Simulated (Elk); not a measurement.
# SrAl4 (Strontium Aluminide) (I4/mmm) in Elk: a series of runs

The runs below take SrAl4 (Strontium Aluminide) through band structure, with LDA, PBEsol.

Everything below comes from runs of Elk 11.2.3 (patched build). Logs are shortened: lines on timing, memory, paths and dates and some standing lists are left out, and cuts for length are marked.

### 1 The crystal as given

It takes space group I4/mmm (No. 139, tetragonal). Conventional cell: a = 4.442 Å, b = 4.442 Å, c = 11.084 Å, α = 90.00°, β = 90.00°, γ = 90.00°. Around Sr (site symmetry 4/mmm) lie 16 Al at 3.35 to 3.55 Å. Al (site symmetry 4mm) is surrounded by 1 Al at 2.31 Å. Al (site symmetry -4m2) has 8 Al at 2.75 to 3.14 Å as nearest neighbours.

### 2 Band structure, LDA

The input, elk.in:

```
tasks
  0
  21

xctype
  3

rgkmax
  8.0

gmaxvr
  14.0

lmaxapw
  10

lmaxo
  10

nrmtscf
  1.5

nempty
  8

epspot
  1e-06

epsengy
  1e-05

maxscl
  120

stype
  3

swidth
  0.001837466

tforce
  .true.

plot1d
  11 80
  0.0 0.0 0.0
  -0.5 0.5 0.0
  -0.5 0.5 -0.0803236874
  -0.2901618437 0.2901618437 -0.2901618437
  0.0 0.0 0.0
  0.5 0.5 -0.5
  0.2901618437 0.7098381563 -0.7098381563
  0.0 0.5 -0.5
  -0.25 0.75 -0.25
  0.0803236874 0.9196763126 -0.5
  0.5 0.5 -0.5

sppath
  './'

avec
  -4.19745966802 4.19745966802 10.47248423745
  4.19745966802 -4.19745966802 10.47248423745
  4.19745966802 4.19745966802 -10.47248423745

atoms
  2
  'Sr.in'
  1
  0.0000000000 0.0000000000 0.0000000000   0.000 0.000 0.000
  'Al.in'
  4
  0.6042820000 0.6042820000 0.0000000000   0.000 0.000 0.000
  0.3957180000 0.3957180000 0.0000000000   0.000 0.000 0.000
  0.2500000000 0.7500000000 0.5000000000   0.000 0.000 0.000
  0.7500000000 0.2500000000 0.5000000000   0.000 0.000 0.000

ngridk
  9 9 9
```

The input, Sr.in:

```
 'Sr'                                       : spsymb
 'strontium'                                : spname
  -38.0000                                  : spzn
   159721.4892                              : spmass
  0.324443E-06    2.4100    52.2837    600    : rminsp, rmt, rmaxsp, nrmt
  13                                        : nstsp
   1   0   1   2.00000  T                   : nsp, lsp, ksp, occsp, spcore
   2   0   1   2.00000  T
   2   1   1   2.00000  T
   2   1   2   4.00000  T
   3   0   1   2.00000  T
   3   1   1   2.00000  T
   3   1   2   4.00000  T
   3   2   2   4.00000  T
   3   2   3   6.00000  T
   4   0   1   2.00000  F
   4   1   1   2.00000  F
   4   1   2   4.00000  F
   5   0   1   2.00000  F
   1                                        : apword
    0.1500   0  F                           : apwe0, apwdm, apwve
   0                                        : nlx
  5    : nlorb
   0   2                                    : lorbl, lorbord
    0.1500   0  F                           : lorbe0, lorbdm, lorbve
    0.1500   1  F
   1   2                                    : lorbl, lorbord
    0.1500   0  F                           : lorbe0, lorbdm, lorbve
    0.1500   1  F
   0   2                                    : lorbl, lorbord
    0.1500   0  F                           : lorbe0, lorbdm, lorbve
   -1.5031   0  T
   1   2                                    : lorbl, lorbord
    0.1500   0  F                           : lorbe0, lorbdm, lorbve
   -0.8259   0  T
   2   2
    0.3000   0  F
    0.3000   1  F
```

The input, Al.in:

```
 'Al'                                       : spsymb
 'aluminium'                                : spname
  -13.0000                                  : spzn
   49184.33496                              : spmass
  0.554700E-06    2.0400    55.3437    400    : rminsp, rmt, rmaxsp, nrmt
   6                                        : nstsp
   1   0   1   2.00000  T                   : nsp, lsp, ksp, occsp, spcore
   2   0   1   2.00000  T
   2   1   1   2.00000  F
   2   1   2   4.00000  F
   3   0   1   2.00000  F
   3   1   1   1.00000  F
   1                                        : apword
    0.1500   0  F                           : apwe0, apwdm, apwve
   0                                        : nlx
  4    : nlorb
   0   2                                    : lorbl, lorbord
    0.1500   0  F                           : lorbe0, lorbdm, lorbve
    0.1500   1  F
   1   2                                    : lorbl, lorbord
    0.1500   0  F                           : lorbe0, lorbdm, lorbve
    0.1500   1  F
   1   2                                    : lorbl, lorbord
    0.1500   0  F                           : lorbe0, lorbdm, lorbve
   -2.5562   0  T
   2   2
    0.3000   0  F
    0.3000   1  F
```

Potentials or basis: APW+lo.

Run with:

```bash
$ OMP_NUM_THREADS=8 elk
```

INFO.OUT:

```text
┌─────────────────────────┐
│ Elk code version 11.2.3 │
└─────────────────────────┘

All units are atomic (Hartree, Bohr, etc.)

┌─────────────────────────────────────────────────┐
│ Ground-state run starting from atomic densities │
└─────────────────────────────────────────────────┘

Lattice vectors :
  -4.197459668       4.197459668       10.47248424
   4.197459668      -4.197459668       10.47248424
   4.197459668       4.197459668      -10.47248424

Reciprocal lattice vectors :
 -0.1116059897E-16  0.7484509446      0.2999854268
  0.7484509446     -0.1116059897E-16  0.2999854268
  0.7484509446      0.7484509446     -0.1005722048E-16

Unit cell volume      :    738.0448776
Brillouin zone volume :   0.3360909627

Muffin-tin inner radius fraction :   0.1000000000E-01

Nuclei treated as point charges

Species : 1 (Sr)
 parameters loaded from : Sr.in
 name : strontium
 nuclear charge    :   -38.00000000
 electronic charge :    38.00000000
 atomic mass :    159721.4892
 muffin-tin radius :    2.410000000
 number of radial points in muffin-tin :    897
 inner part over the whole radius :   0.9872904867E-02
 number on inner part of muffin-tin    :    642
 approximate nuclear radius :   0.8067967193E-04
 number of mesh points to nuclear radius :    328
 atomic positions (lattice), magnetic fields (Cartesian) :
  1 :   0.00000000  0.00000000  0.00000000    0.00000000  0.00000000  0.00000000

Species : 2 (Al)
 parameters loaded from : Al.in
 name : aluminium
 nuclear charge    :   -13.00000000
 electronic charge :    13.00000000
 atomic mass :    49184.33496
 muffin-tin radius :    2.040000000
 number of radial points in muffin-tin :    597
 inner part over the whole radius :   0.9950885975E-02
 number on inner part of muffin-tin    :    420
 approximate nuclear radius :   0.5839653600E-04
 number of mesh points to nuclear radius :    195
 atomic positions (lattice), magnetic fields (Cartesian) :
  1 :  -0.39571800 -0.39571800  0.00000000    0.00000000  0.00000000  0.00000000
  2 :   0.39571800  0.39571800  0.00000000    0.00000000  0.00000000  0.00000000
  3 :   0.25000000 -0.25000000  0.50000000    0.00000000  0.00000000  0.00000000
  4 :  -0.25000000  0.25000000  0.50000000    0.00000000  0.00000000  0.00000000

Total number of atoms per unit cell :    5
Total muffin-tin volume :    200.8783645
 ratio of muffin-tin to unit cell volume :   0.2721763548

Spin treatment :
 spin-unpolarised

Number of Bravais lattice symmetries :   16
Number of crystal symmetries         :   16
Crystal has inversion symmetry
Real symmetric eigensolver will be used

k-point grid :      9     9     9
k-point offset :    0.000000000       0.000000000       0.000000000
k-point set is reduced with full crystal symmetry group
Total number of k-points :       75

Muffin-tin radius times maximum |G+k| :    8.000000000
 using average radius
Maximum |G+k| for APW functions       :    3.784295175
Maximum (1/2)|G+k|²                   :    7.160444986
Maximum |G| for potential and density :    14.00000000
Constant for pseudocharge density :    8
 order of it for each species :   15  15
 order of it for pair densities of each species (exact exchange by exxq0 0: 19) :   15  12
Radial integration step length :    1

G-vector grid sizes :     54    54    54
Number of G-vectors :    34119

Maximum angular momentum used for
 APW functions            :   10
 outer part of muffin-tin :   10
 inner part of muffin-tin :    2

Total nuclear charge    :   -90.00000000
Total core charge       :    44.00000000
Total valence charge    :    46.00000000
Total excess charge     :    0.000000000
Total electronic charge :    90.00000000

Effective Wigner radius, rₛ :    1.250980530

Number of empty states         :     40
Total number of valence states :     64
Total number of core states    :     44

Third-order local-orbitals added for an l without core states : T
Total number of local-orbitals :     93

Exchange-correlation functional :      3     0     0
 Perdew-Wang/Ceperley-Alder, Phys. Rev. B 45, 13244 (1992)
 gradient requirement :    0
 local density approximation (LDA)

Smearing type :    3
 Fermi-Dirac
Smearing width :   0.1837466000E-02
Effective electronic temperature (K) :    580.2258717

Mixing type :    3
 Broyden mixing, J. Phys. A: Math. Gen. 17, L317 (1984)

Kohn-Sham potential initialised from atomic data

┌──────────────────────────────┐
│ Self-consistent loop started │
└──────────────────────────────┘

┌─────────────────┐
│ Loop number : 1 │
└─────────────────┘

Energies :
 Fermi                       :     0.17382122096016
 sum of occupied eigenvalues :     -2391.1453862114
 electron kinetic            :      4237.5180604641
 core electron kinetic       :      3941.1607007022
 Coulomb                     :     -8209.7642888483
 Coulomb potential           :     -6398.8310406402
 nuclear-nuclear             :     -511.65289152279
 electron-nuclear            :     -9005.3857814292
 Madelung                    :     -5010.3487685282
 xc potential                :     -229.83240603533
 exchange                    :     -164.81289165891
 correlation                 :     -7.4225592170739
 electron entropic           :    -0.46256254698875E-03
 total energy                :     -4144.4821418227
[... 9 lines left out ...]
Charges :
 core                        :    44.00000000
 valence                     :    46.00000000
 interstitial                :    10.39904400
 muffin-tins (core leakage)
  species : 1 (Sr)
   atom 1                    :    35.67050647     (  0.9284042966E-04)
  species : 2 (Al)
   atom 1                    :    11.07468582     (  0.1205236968E-02)
   atom 2                    :    11.07468582     (  0.1205236968E-02)
   atom 3                    :    10.89053895     (  0.1191281425E-02)
   atom 4                    :    10.89053895     (  0.1191281425E-02)
 total in muffin-tins        :    79.60095600
 total calculated charge     :    89.99511421
 total charge                :    90.00000000
 error                       :   0.4885788894E-02

┌─────────────────┐
│ Loop number : 2 │
└─────────────────┘

Energies :
 Fermi                       :     0.17431633822897
 sum of occupied eigenvalues :     -2391.1234578236
 electron kinetic            :      4237.4423811903
 core electron kinetic       :      3941.1302163824
 Coulomb                     :     -8209.7770505972
 Coulomb potential           :     -6398.8319174898
 nuclear-nuclear             :     -511.65289152279
 electron-nuclear            :     -9005.4108359272
 Madelung                    :     -5010.3610918523
 xc potential                :     -229.73392152409
 exchange                    :     -164.81347822529
 correlation                 :     -7.4225659900648
 electron entropic           :    -0.46328498928855E-03
 total energy                :     -4144.5711769073
[... 9 lines left out ...]
Charges :
 core                        :    44.00000000
 valence                     :    46.00000000
 interstitial                :    10.39929194
 muffin-tins (core leakage)
  species : 1 (Sr)
   atom 1                    :    35.67119424     (  0.9280173629E-04)
  species : 2 (Al)
   atom 1                    :    11.07340528     (  0.1205018313E-02)
   atom 2                    :    11.07340528     (  0.1205018313E-02)
   atom 3                    :    10.89135163     (  0.1190680128E-02)
   atom 4                    :    10.89135163     (  0.1190680128E-02)
 total in muffin-tins        :    79.60070806
 total calculated charge     :    89.99511589
 total charge                :    90.00000000
 error                       :   0.4884110132E-02

RMS change in Kohn-Sham potential (target) :   0.3064637941E-01 (  0.1000000000E-05)
Absolute change in total energy (target)   :   0.8903508455E-01 (  0.1000000000E-04)

[... 12 loops left out; their totals and residuals stand in TOTENERGY.OUT and RMSDVS.OUT ...]

┌──────────────────┐
│ Loop number : 15 │
└──────────────────┘

Energies :
 Fermi                       :     0.22892288784128
 sum of occupied eigenvalues :     -2387.8331209338
 electron kinetic            :      4238.8335051162
 core electron kinetic       :      3941.4145226649
 Coulomb                     :     -8210.4526643493
 Coulomb potential           :     -6398.6774150049
 nuclear-nuclear             :     -511.65289152279
 electron-nuclear            :     -9006.9565363248
 Madelung                    :     -5011.1139568468
 xc potential                :     -227.98921104512
 exchange                    :     -164.85284658810
 correlation                 :     -7.4232618612387
 electron entropic           :    -0.50655298305366E-03
 total energy                :     -4143.8957742354
[... 9 lines left out ...]
Charges :
 core                        :    44.00000000
 valence                     :    46.00000000
 interstitial                :    10.40407596
 muffin-tins (core leakage)
  species : 1 (Sr)
   atom 1                    :    35.71849312     (  0.9060674474E-04)
  species : 2 (Al)
   atom 1                    :    11.01947141     (  0.1166994361E-02)
   atom 2                    :    11.01947141     (  0.1166994361E-02)
   atom 3                    :    10.91924405     (  0.1141806855E-02)
   atom 4                    :    10.91924405     (  0.1141806855E-02)
 total in muffin-tins        :    79.59592404
 total calculated charge     :    89.99529186
 total charge                :    90.00000000
 error                       :   0.4708138400E-02

RMS change in Kohn-Sham potential (target) :   0.8988769731E-08 (  0.1000000000E-05)
Absolute change in total energy (target)   :   0.8072482160E-05 (  0.1000000000E-04)

Convergence targets achieved

┌──────────────────┐
│ Loop number : 16 │
└──────────────────┘

Energies :
 Fermi                       :     0.22892289175423
 sum of occupied eigenvalues :     -2387.8331208708
 electron kinetic            :      4238.8335054265
 core electron kinetic       :      3941.4145229006
 Coulomb                     :     -8210.4526645028
 Coulomb potential           :     -6398.6774152161
 nuclear-nuclear             :     -511.65289152279
 electron-nuclear            :     -9006.9565364694
 Madelung                    :     -5011.1139568947
 xc potential                :     -227.98921108123
 exchange                    :     -164.85284659523
 correlation                 :     -7.4232618614099
 electron entropic           :    -0.50655297112201E-03
 total energy                :     -4143.8957740859
[... 9 lines left out ...]
Charges :
 core                        :    44.00000000
 valence                     :    46.00000000
 interstitial                :    10.40407597
 muffin-tins (core leakage)
  species : 1 (Sr)
   atom 1                    :    35.71849311     (  0.9060674320E-04)
  species : 2 (Al)
   atom 1                    :    11.01947141     (  0.1166994342E-02)
   atom 2                    :    11.01947141     (  0.1166994342E-02)
   atom 3                    :    10.91924405     (  0.1141806841E-02)
   atom 4                    :    10.91924405     (  0.1141806841E-02)
 total in muffin-tins        :    79.59592403
 total calculated charge     :    89.99529186
 total charge                :    90.00000000
 error                       :   0.4708138331E-02

┌──────────────────────────────┐
│ Self-consistent loop stopped │
└──────────────────────────────┘

Warning : core states of species 2 leak from the muffin-tin :   0.1166994342E-02

Wrote STATE.OUT

Forces :
 species :    1 (Sr)
  atom :    1
   Hellmann-Feynman          :     0.00000000    0.00000000    0.00000000
   IBS                       :     0.00000000   -0.00000000    0.00000000
   total force               :     0.00000000   -0.00000000    0.00000000
   total magnitude           :     0.00000000
 species :    2 (Al)
  atom :    1
   Hellmann-Feynman          :     0.00000000   -0.00000000   -0.01667620
   IBS                       :    -0.00000000    0.00000000    0.06544541
   total force               :    -0.00000000    0.00000000    0.04876921
   total magnitude           :     0.04876921
  atom :    2
   Hellmann-Feynman          :    -0.00000000    0.00000000    0.01667620
   IBS                       :     0.00000000   -0.00000000   -0.06544541
   total force               :     0.00000000   -0.00000000   -0.04876921
   total magnitude           :     0.04876921
  atom :    3
   Hellmann-Feynman          :     0.00000000    0.00000000   -0.00000000
   IBS                       :     0.00000000    0.00000000    0.00000000
   total force               :     0.00000000    0.00000000    0.00000000
   total magnitude           :     0.00000000
  atom :    4
   Hellmann-Feynman          :     0.00000000    0.00000000    0.00000000
   IBS                       :     0.00000000   -0.00000000   -0.00000000
   total force               :     0.00000000   -0.00000000    0.00000000
   total magnitude           :     0.00000000
```

It took 1.9 min on 8 threads of Arm Neoverse V2, shared host; peak memory 0.71 GiB.

What came out:

| Quantity | Value |
| --- | --- |
| Free energy | -112761.1485 eV |
| Largest force | 2.508 eV/Å |
| Band gap along the path | none (metal or under the smearing width) |
| Density of states at the Fermi level | 1.75 states/eV per cell |

Forces in eV/Å, atoms in the order of the input:
```
Sr   0.000  0.000  0.000
Al   0.000  0.000  2.508
Al   0.000  0.000 -2.508
Al   0.000  0.000  0.000
Al   0.000  0.000  0.000
```

Levels at the corners of the path, in eV from the Fermi level:
| point | band 19 | band 20 | band 21 | band 22 | band 23 | band 24 | band 25 | band 26 | band 27 | band 28 |
| --- | --- | --- | --- | --- | --- | --- | --- | --- | --- | --- |
| Γ | -4.45 | -2.07 | -2.07 | -1.39 | -0.47 | 0.15 | 0.15 | 0.78 | 2.94 | 3.06 |
| X | -5.36 | -5.00 | -3.27 | -2.44 | -1.79 | 0.76 | 0.95 | 1.25 | 3.65 | 4.28 |
| Y | -5.27 | -4.02 | -3.43 | -2.33 | -1.70 | 0.72 | 0.96 | 1.42 | 3.63 | 3.81 |
| S | -5.32 | -2.09 | -1.87 | -1.54 | 0.13 | 0.21 | 1.21 | 1.25 | 1.47 | 2.35 |
| Γ | -4.45 | -2.07 | -2.07 | -1.39 | -0.47 | 0.15 | 0.15 | 0.78 | 2.94 | 3.06 |
| Z | -2.15 | -2.10 | -2.10 | -0.84 | -0.20 | 1.11 | 1.11 | 1.96 | 2.17 | 2.72 |
| S1 | -5.32 | -2.09 | -1.87 | -1.54 | 0.13 | 0.21 | 1.21 | 1.25 | 1.47 | 2.35 |
| N | -4.58 | -3.78 | -1.38 | -0.72 | -0.20 | -0.11 | 0.93 | 1.01 | 1.15 | 3.81 |
| P | -5.36 | -5.11 | -3.01 | -2.17 | -2.17 | -0.24 | 1.98 | 1.98 | 2.69 | 4.02 |
| Y1 | -5.27 | -4.02 | -3.43 | -2.33 | -1.70 | 0.72 | 0.96 | 1.42 | 3.63 | 3.81 |
| Z | -2.15 | -2.10 | -2.10 | -0.84 | -0.20 | 1.11 | 1.11 | 1.96 | 2.17 | 2.72 |

Caveat: forces of over 1 eV/Å show positions far from the minimum, so gaps and moduli don't describe the material at rest; some core charge leaks from the spheres.

### 3 Band structure, PBEsol

Changes to elk.in since step 2:

```diff
@@ -5,3 +5,3 @@
 xctype
-  3
+  22
```

Sr.in is that of step 2.

Al.in is that of step 2.

Potentials or basis: APW+lo.

Run with:

```bash
$ OMP_NUM_THREADS=8 elk
```

Run time: 1.9 min. Hardware: 8 threads of Arm Neoverse V2, shared host; peak memory 0.76 GiB.

Results (log left out):

```yaml
Free_energy: -112855.2558 eV
Largest_force: 2.574 eV/Å
Band_gap_along_the_path: none (metal or under the smearing width)
Density_of_states_at_the_Fermi_level: 1.76 states/eV per cell
```

Forces in eV/Å, atoms in the order of the input:
```
Sr   0.000  0.000  0.000
Al   0.000  0.000  2.574
Al   0.000  0.000 -2.574
Al   0.000  0.000  0.000
Al   0.000  0.000  0.000
```

Levels at the corners of the path, in eV from the Fermi level:
```
point  band 19  band 20  band 21  band 22  band 23  band 24  band 25  band 26  band 27  band 28
    Γ    -4.45    -2.09    -2.09    -1.32    -0.48     0.14     0.14     0.73     2.97     3.11
    X    -5.35    -5.02    -3.30    -2.48    -1.81     0.76     0.94     1.26     3.71     4.36
    Y    -5.27    -4.02    -3.47    -2.36    -1.72     0.71     0.95     1.43     3.67     3.86
    S    -5.33    -2.09    -1.89    -1.56     0.13     0.19     1.21     1.28     1.47     2.37
    Γ    -4.45    -2.09    -2.09    -1.32    -0.48     0.14     0.14     0.73     2.97     3.11
    Z    -2.13    -2.13    -2.11    -0.84    -0.22     1.12     1.12     2.00     2.17     2.81
   S1    -5.33    -2.09    -1.89    -1.56     0.13     0.19     1.21     1.28     1.47     2.37
    N    -4.59    -3.80    -1.39    -0.73    -0.22    -0.12     0.93     1.07     1.15     3.88
    P    -5.36    -5.13    -3.05    -2.20    -2.20    -0.23     1.99     1.99     2.67     4.08
   Y1    -5.27    -4.02    -3.47    -2.36    -1.72     0.71     0.95     1.43     3.67     3.86
    Z    -2.13    -2.13    -2.11    -0.84    -0.22     1.12     1.12     2.00     2.17     2.81
```

Caveat: forces of over 1 eV/Å show positions far from the minimum, so gaps and moduli don't describe the material at rest; forces at this basis size can be off by some per cent; some core charge leaks from the spheres.
